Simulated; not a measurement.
# CrPbO3 (Pm-3m): band structure with PBEsol

Aim: the band structure of CrPbO3 with PBEsol.

All numbers are computed with an electronic-structure code; they aren't measurements. Logs are shortened: lines on timing, memory, paths and dates and some standing lists are left out, and cuts for length are marked.

**1. The structure**

Symmetry: Pm-3m, No. 221, cubic system. The conventional cell has a = 3.917 Å, b = 3.917 Å, c = 3.917 Å, α = 90.00°, β = 90.00°, γ = 90.00°. Pb (site symmetry m-3m) is surrounded by 12 O at 2.77 Å. Cr (site symmetry m-3m) has 6 O at 1.96 Å as nearest neighbours. O (site symmetry 4/mmm) is surrounded by 2 Cr at 1.96 Å.

The cell is a database's computed one.

**2. Band structure, PBEsol, collinear spin, ferromagnetic start**

Input file input.yaml:

```yaml
crystal:
  lattice:
    - [3.917057, 0.0, 0.0]
    - [0.0, 3.917057, 0.0]
    - [0.0, 0.0, 3.917057]
  atoms:
    - { symbol: Pb, position: [0.5, 0.5, 0.5] }
    - { symbol: Cr, position: [0.0, 0.0, 0.0], spin: 3.0 }
    - { symbol: O, position: [0.5, 0.0, 0.0] }
    - { symbol: O, position: [0.0, 0.5, 0.0] }
    - { symbol: O, position: [0.0, 0.0, 0.5] }
hamiltonian:
  xc: pbesol
  pseudopotentials: { kind: paw }
magnetization:
  spin_polarized: true
kpoints:
  mp_grid: { grid: [7, 7, 7] }
  band_path:
    path:
      - [[0.0, 0.0, 0.0], [0.0, 0.5, 0.0], [0.5, 0.5, 0.0], [0.0, 0.0, 0.0], [0.5, 0.5, 0.5], [0.0, 0.5, 0.0]]
      - [[0.5, 0.5, 0.0], [0.5, 0.5, 0.5]]
    npoints: 14
scf:
  occupations: { method: fermi_dirac, width: 0.05 }
  n_extra_bands: 12
output:
  forces: true
  stress: true
  eigenvalues: true
  fatbands: true
```

Potentials or basis: built-in PAW.

The run is started by

```bash
> dft run input.yaml --threads 2 --pin off --max-ram 5632MiB --backend cpu --events-out ev --progress --plain --runs-dir out
```

Standard output:

```text
Warning: RAYON_NUM_THREADS=2 ignored (pool sized by the plan → 2); use --threads N
scf.n_extra_bands = 12 over 23 filled bands (N_el = 46.0): the run solves 35 bands
Engine: dft, aarch64-unknown-linux-gnu
Pseudopotentials: kind: paw
Pseudopotential: Pb, paw, valence charge 14, recommended cutoff 420 eV (normal), Pb.paw
Pseudopotential: Cr, paw, valence charge 14, recommended cutoff 420 eV (normal), Cr.paw
Pseudopotential: O, paw, valence charge 6, recommended cutoff 420 eV (normal), O.paw
Functional definition: PBEsol
  exchange = pbesol_x
  correlation = pbesol_c
Crystal: 5 atoms, lattice volume = 60.101 Å³
Basis set: ecut = 420 eV, 1189 PW (Γ), exchange–correlation on 54×54×54 points (8 copies of the dense FFT grid, shifted against one another)
Bands: 35, of which v1, the nominal top of the filled ones, is band 23 counted from 1 (22 counted from 0)
Symmetry: 48 space group operations
Space group: Pm-3m (ITA 221), of the structure as read, at distance tolerance 3.9e-5 Å
Magnetic group: BNS 221.92 (UNI 1594), of the structure as read, at distance tolerance 3.9e-5 Å
k-points: 20 of 343
Non-local potential: Pb, projectors of the file, l = 0: 2, l = 1: 2, l = 2: 2, l = 3: 2
Non-local potential: Cr, projectors of the file, l = 0: 3, l = 1: 2, l = 2: 3, l = 3: 1
Non-local potential: O, projectors of the file, l = 0: 2, l = 1: 2, l = 2: 1
PAW form: soft (Blöchl's): semilocal exchange-correlation on the pseudo side does not see the compensation charge
PAW frozen core: Pb, regenerated for the run's functional, and the local potential with it (the file was generated under x = pbe(κ = 0.804, μ = 0.2195149727645171), c = pbe(β = 0.06672455060314922))
PAW frozen core: Cr, regenerated for the run's functional, and the local potential with it (the file was generated under x = pbe(κ = 0.804, μ = 0.2195149727645171), c = pbe(β = 0.06672455060314922))
PAW frozen core: O, regenerated for the run's functional, and the local potential with it (the file was generated under x = pbe(κ = 0.804, μ = 0.2195149727645171), c = pbe(β = 0.06672455060314922))
PAW one-centre angular grid: Pb, 590 points (default); XC on 64 Gauss nodes
PAW one-centre angular grid: Cr, 590 points (default); XC on 64 Gauss nodes
PAW one-centre angular grid: O, 110 points (default); XC on 64 Gauss nodes
Initial density: superposition of atomic densities (chi_scale 0.1, normalization cell, long waves kept (reshape's long-wave potential 0.00 eV rms))
Starting moments: Σ|m| = 3 μB on 1 of 5 sites
Initial wavefunctions: pseudopotential atomic-orbital guess
Functional: x = pbesol(κ = 0.804, μ = 0.12345679012345678), c = pbesol(β = 0.046)
iter 1 solved again at ethr=2.63e-3 eV; its pass at ethr=3.10e-3 eV (dr2=1.21e0 eV) is discarded
SCF iter   1: F=—  HF=-16787.119505 eV  |F-HF|=—  |Δ(HF+E_count)|=         —  Δρ=3.87e-2 (↑3.87e-2 ↓2.66e-2)  dr2=1.20e0  dr2_m=3.12e-1  M=1.999 μB ∫|m|=2.184 μB  β_m=0.30  ethr=2.63e-3  ⟨swp⟩=1.2  Hψ=7511  notcnv=0
Mixer restart at iter 1: flushing history
preconditioner: auto → Kerker (q_TF=auto, 2.609 Å⁻¹)  [metal: Δε(μ)=0.007 eV  Ē_g=16.585 eV  σ=0.050 eV  W_gap=0.04  n_scr=18 (ndim 8)  ℏωp=29.5 eV  f_vac=0.000  D(μ)=4.25/eV (n_scr^D=32)]
spin=Collinear: Kerker preconditioning applied to the charge; magnetization (m = ρ↑ − ρ↓) channel mixes plain (no charge-response kernel on spin).
SCF iter   2: F=—  HF=-16786.908255 eV  |F-HF|=—  |Δ(HF+E_count)|=   2.11e-1  Δρ=2.59e-2 (↑2.59e-2 ↓1.97e-2)  dr2=5.89e-1  dr2_m=1.38e-1  M=2.000 μB ∫|m|=2.200 μB  β_m=0.59  ethr=2.62e-3  ⟨swp⟩=2.0  Hψ=1837  notcnv=0
SCF iter   3: F=—  HF=-16786.750690 eV  |F-HF|=—  |Δ(HF+E_count)|=   1.58e-1  Δρ=6.69e-3 (↑6.69e-3 ↓5.98e-3)  dr2=1.06e-1  dr2_m=2.06e-3  M=2.000 μB ∫|m|=2.198 μB  β_m=0.64  ethr=1.28e-3  ⟨swp⟩=2.0  Hψ=1955  notcnv=0  defer=124
SCF iter   4: F=—  HF=-16786.738467 eV  |F-HF|=—  |Δ(HF+E_count)|=   1.22e-2  Δρ=2.89e-3 (↑2.89e-3 ↓2.06e-3)  dr2=1.42e-2  dr2_m=1.25e-3  M=2.000 μB ∫|m|=2.206 μB  β_m=0.82  ethr=2.30e-4  ⟨swp⟩=2.3  Hψ=2116  notcnv=0  defer=182
SCF iter   5: F=—  HF=-16786.735130 eV  |F-HF|=—  |Δ(HF+E_count)|=   3.34e-3  Δρ=7.86e-4 (↑7.86e-4 ↓7.32e-4)  dr2=2.07e-3  dr2_m=9.98e-6  M=2.000 μB ∫|m|=2.201 μB  β_m=0.91  ethr=3.09e-5  ⟨swp⟩=2.5  Hψ=2273  notcnv=0  defer=182
SCF iter   6: F=—  HF=-16786.734583 eV  |F-HF|=—  |Δ(HF+E_count)|=   5.47e-4  Δρ=3.32e-4 (↑3.13e-4 ↓3.32e-4)  dr2=3.22e-4  dr2_m=2.43e-6  M=2.000 μB ∫|m|=2.201 μB  β_m=0.86  ethr=4.49e-6  ⟨swp⟩=2.2  Hψ=2219  notcnv=0  defer=182
SCF iter   7: F=—  HF=-16786.734541 eV  |F-HF|=—  |Δ(HF+E_count)|=   4.21e-5  Δρ=2.79e-4 (↑2.79e-4 ↓1.56e-4)  dr2=9.57e-5  dr2_m=2.52e-6  M=2.000 μB ∫|m|=2.200 μB  β_m=0.93  ethr=6.99e-7  ⟨swp⟩=2.3  Hψ=1941  notcnv=0  defer=182
SCF iter   8: F=—  HF=-16786.733416 eV  |F-HF|=—  |Δ(HF+E_count)|=   1.12e-3  Δρ=6.06e-5 (↑5.54e-5 ↓6.06e-5)  dr2=7.07e-6  dr2_m=4.88e-8  M=2.000 μB ∫|m|=2.200 μB  β_m=0.97  ethr=2.08e-7  ⟨swp⟩=2.2  Hψ=1941  notcnv=0  defer=182
SCF iter   9: F=—  HF=-16786.733416 eV  |F-HF|=—  |Δ(HF+E_count)|=   3.09e-8  Δρ=1.30e-5 (↑1.30e-5 ↓7.21e-6)  dr2=1.10e-7  dr2_m=2.08e-8  M=2.000 μB ∫|m|=2.201 μB  β_m=0.98  ethr=1.54e-8  ⟨swp⟩=2.1  Hψ=2004  notcnv=0  defer=182
SCF iter  10: F=—  HF=-16786.733416 eV  |F-HF|=—  |Δ(HF+E_count)|=   4.04e-8  Δρ=1.51e-6 (↑1.18e-6 ↓1.51e-6)  dr2=3.57e-9  dr2_m=8.90e-11  M=2.000 μB ∫|m|=2.201 μB  β_m=0.99  ethr=2.40e-10  ⟨swp⟩=2.5  Hψ=2181  notcnv=0  defer=182
SCF iter  11: F=-16786.733416 eV  HF=-16786.733416 eV  |F-HF|=4.37e-11  |Δ(HF+E_count)|=  2.33e-10  Δρ=2.19e-7 (↑2.19e-7 ↓2.09e-7)  dr2=5.53e-11  dr2_m=2.12e-12  M=2.000 μB ∫|m|=2.201 μB  ethr=7.77e-12  ⟨swp⟩=7.3  Hψ=6071  notcnv=0
SCF 1 converged in 11 iterations: F = -16786.733416 eV  dr2 = 5.53e-11
NSCF: frozen V_eff on 86 k-points
SCF converged after 11 iterations
Magnetization: 2.0000 μB (24.0000 up, 22.0000 down)
Absolute magnetization: 2.1996 μB (∫|ρ↑−ρ↓|, with the PAW one-centre terms)
Spin contamination: 0.0761 ħ² per cell (⟨S²⟩ above its minimum at these occupations)
Per-site moments (μB) at R_I (Å): [(-0.008261013150106203, 1.1425332463851217), (1.712877864708779, 0.8078930062499999), (-0.02226208296987113, 0.8078930062499999), (-0.022262082969871484, 0.8078930062499999), (-0.02226208296987153, 0.8078930062499999)]
Free energy (F): -16786.733416 eV
Harris-Foulkes:  -16786.733416 eV  (|F-HF|=4.37e-11)
Internal energy: -16786.703208 eV  (E = F + TS)
E sigma→0 (E₀):  -16786.718312 eV
Entropy (-TS):   -0.030207 eV (-6.041 meV/atom)
Fermi energy:    11.366495 eV
--- Per-component energies (eV) ---
  E_band       = -232.475624
  E_kinetic    = 1143.358340
  E_local      = -3332.176168  (includes V_loc(G=0)·N_el)
  E_nonlocal   = 575.025007
  E_hartree    = 1319.013668
  E_xc         = -574.723803
  E_vxc        = -588.603389  (∫ρ·V_xc dr)
  E_paw        = -11872.362031  (= ΣΔE_a)
  E_vpaw       = -668.114322  (= ΣTr[D̂ρ^β])
  E_aug_tail   = 0.007424  (compensation charges beyond the density's cutoff)
  E_ewald      = -4045.173625
  E_core_change = 0.327980  (= ΣΔE_core)
  E_smearing   = -0.030207  (= −TS)
  E_closure    = 0.000000  (closes the sum)
  Σ components = -16786.733416   (vs F -16786.733416, Δ=0.00e0)
--- Forces (eV/Å), atoms counted from 1 ---
  atom   1  Pb     0.00000000    -0.00000000     0.00000000
  atom   2  Cr    -0.00000000     0.00000000     0.00000000
  atom   3  O      0.00000000    -0.00000000    -0.00000000
  atom   4  O      0.00000000     0.00000000    -0.00000000
  atom   5  O      0.00000000     0.00000000     0.00000000
  max |Σ_I F_I| component: 3.32e-28 eV/Å
--- Stress (GPa, compression-positive) ---
      -11.806855       0.000000       0.000000
        0.000000     -11.806855       0.000000
        0.000000       0.000000     -11.806855
  P = ⅓ Tr σ = -11.8069 GPa (-118.069 kbar)
--- Band table (eV; the first three rows and the last of 40) ---
  k-point 0 ↑: bands = ["-61.9772", "-33.3898", "-33.3898", "-33.3898", "-7.5902", "-6.1826", "-6.1826", "-4.7218", "-4.7218", "-4.7218", "-4.5900", "-4.5900", "4.8643", "6.2230", "6.2230", "6.2230", "9.1197", "9.1197", "9.1197", "9.4777", "9.4777", "9.4777", "9.6083", "9.6083", "9.6083", "11.5897", "11.5897", "18.3709", "18.3709", "18.3709", "20.6609", "20.6609", "21.3140", "25.7072", "25.7072"]
  k-point 1 ↑: bands = ["-61.9771", "-33.3915", "-33.3897", "-33.3897", "-7.4975", "-6.1846", "-6.1483", "-4.7315", "-4.7315", "-4.7210", "-4.6304", "-4.5888", "4.3881", "6.3069", "6.3069", "6.4696", "8.5918", "8.5918", "9.0749", "9.1202", "9.3948", "9.3948", "9.6081", "10.2749", "10.2749", "11.5897", "12.2970", "17.0978", "18.1213", "18.1213", "20.9626", "21.3657", "22.1691", "25.6883", "25.6883"]
  k-point 2 ↑: bands = ["-61.9771", "-33.3953", "-33.3895", "-33.3895", "-7.2598", "-6.2150", "-6.0635", "-4.7533", "-4.7533", "-4.7288", "-4.7193", "-4.5878", "3.7885", "6.0686", "6.5375", "6.5375", "7.9226", "7.9226", "8.9772", "9.4799", "9.4799", "9.5355", "9.6075", "10.9499", "10.9499", "11.5898", "13.2353", "15.2674", "17.5962", "17.5962", "21.7288", "22.2508", "24.0679", "25.6095", "25.6095"]
  k-point 19 ↓: bands = ["-59.8182", "-31.2915", "-31.2915", "-31.2915", "-6.3578", "-6.2905", "-6.2905", "-4.6864", "-4.6864", "-4.4351", "-4.4170", "-4.4170", "4.2290", "5.0621", "5.3450", "5.3450", "6.1291", "6.1291", "6.3973", "10.1623", "10.1623", "10.1919", "13.3667", "13.4218", "13.4218", "16.3876", "16.3876", "17.0285", "17.3854", "17.3854", "22.1594", "22.1594", "22.2554", "25.8218", "28.1202"]
```

Wall time 12 s (2 threads of Arm Neoverse V1, shared host); peak memory 0.42 GiB.

Results:

```
Free energy            : -16786.7334 eV
Pressure               : -11.8 GPa
Band gap on the k mesh : none (metal or under the smearing width)
Net moment             : 2.00 μB per cell
Absolute moment        : 2.20 μB per cell
Site moments           : Pb -0.01; Cr +1.71; O -0.02 μB
```

Levels at the corners of the path, in eV from the Fermi level:
Spin up:
```
point  band 20  band 21  band 22  band 23  band 24  band 25  band 26  band 27  band 28  band 29
    Γ    -1.89    -1.89    -1.89    -1.76    -1.76    -1.76     0.22     0.22     7.00     7.00
    X    -1.79    -1.79    -1.76    -0.68     0.03     0.03     0.22     1.91     2.73     5.78
    M    -3.51    -2.73    -1.07     0.14     0.14     0.74     1.18     4.33     4.40     4.47
    Γ    -1.89    -1.89    -1.89    -1.76    -1.76    -1.76     0.22     0.22     7.00     7.00
    R    -1.11    -1.11    -1.11    -0.03    -0.03    -0.03     4.33     4.33     6.11     6.11
    X    -1.79    -1.79    -1.76    -0.68     0.03     0.03     0.22     1.91     2.73     5.78
    M    -3.51    -2.73    -1.07     0.14     0.14     0.74     1.18     4.33     4.40     4.47
    R    -1.11    -1.11    -1.11    -0.03    -0.03    -0.03     4.33     4.33     6.11     6.11
```
Spin down:
| point | band 20 | band 21 | band 22 | band 23 | band 24 | band 25 |
| --- | --- | --- | --- | --- | --- | --- |
| Γ | -1.93 | -1.93 | -1.93 | 0.46 | 0.46 | 0.46 |
| X | -1.81 | -1.81 | -0.66 | 0.46 | 1.53 | 1.90 |
| M | -3.37 | -2.13 | -1.06 | 1.92 | 1.92 | 2.37 |
| Γ | -1.93 | -1.93 | -1.93 | 0.46 | 0.46 | 0.46 |
| R | -1.11 | -1.11 | -1.11 | 2.10 | 2.10 | 2.10 |
| X | -1.81 | -1.81 | -0.66 | 0.46 | 1.53 | 1.90 |
| M | -3.37 | -2.13 | -1.06 | 1.92 | 1.92 | 2.37 |
| R | -1.11 | -1.11 | -1.11 | 2.10 | 2.10 | 2.10 |

Caveat: the pressure holds a Pulay correction of +0.7 GPa for the finite cutoff; spin-orbit coupling is left out, which moves the levels of the heavy elements; a cell with one magnetic atom can't hold antiferromagnetic order, which such compounds often take; semilocal functionals often make such compounds metallic where correlation or magnetic order opens a gap, which also shifts bond lengths; the PAW data sets come from PBE, with cores solved anew for the run's functional, which leaves a small shift of forces and pressure.

**3. The reference run**

An earlier run on the cell as given: functional PBEsol; potentials or basis built-in PAW; cutoff 420 eV (not typed: the program's choice for these potentials); k mesh 7 × 7 × 7; occupations fermi-dirac, width 0.05 eV; collinear spin, ferromagnetic start; starting moments [0.0, 3.0, 0.0, 0.0, 0.0] μB.

- Pressure: -11.8 GPa
- Band gap on the k mesh: none (metal or under the smearing width)
- Net moment: 2.00 μB per cell
- Absolute moment: 2.20 μB per cell
- Site moments: Pb -0.01; Cr +1.71; O -0.02 μB
